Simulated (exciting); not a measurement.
## TlI under changes of volume

One of the cells (36.991 Å³/atom); the others are scaled copies at fixed shape and fractional positions:

```xyz
2
Lattice="4.1980 0.0000 0.0000 0.0000 4.1980 0.0000 0.0000 0.0000 4.1980" Properties=species:S:1:pos:R:3 pbc="T T T"
Tl    0.0000    0.0000    0.0000
I     2.0990    2.0990    2.0990
```

* Program: exciting sodium
* Functional: PBE
* Potentials or basis: all-electron LAPW+lo, shipped species files, valence relativity iora*
* rgkmax: 9
* k mesh: 6 × 6 × 6
* Occupations: fermi-dirac, width 0.05 eV
* Spin: no spin polarisation

```csv
volume (Å³/atom),energy over the lowest point (meV/atom),gap on the mesh (eV)
34.772,?,?
35.511,23.02,1.47
36.251,14.21,1.55
36.991,7.80,1.62
37.731,3.11,1.69
38.471,0.23,1.75
39.211,0.00,1.81
```

Q: What does the run at 34.772 Å³/atom give?

A: Energy over the lowest point 35.08 meV/atom; gap on the mesh 1.39 eV.

Worked out: A Birch-Murnaghan fit of order 3 (a polynomial in V^(-2/3)) to the other rows has its minimum at 39.00 Å³/atom with B0 = V·E''(V) = 24 GPa (rough, since the energies scatter). It gives 33.31 meV/atom at 34.772 Å³/atom, against the run's 35.08. A straight line through the other rows of the gap, of slope 3.42 eV per unit of ln V, extrapolates to 1.40 eV, against the run's 1.39.

Energies are extrapolated to zero smearing.

Caveats: spin-orbit coupling is left out, which as a rule narrows the gap of such compounds by several tenths of an eV.

A mesh can miss the band edges.

Cost: 7 timed runs behind this (PBE equation of state; inputs of 2 atoms) needed 2 to 2.9 min of wall time each (median 2.3 min), on one thread of Arm Neoverse V2. Launch command: `OMP_NUM_THREADS=1 exciting_smp`. The hosts were shared with other jobs, which can slow a run.
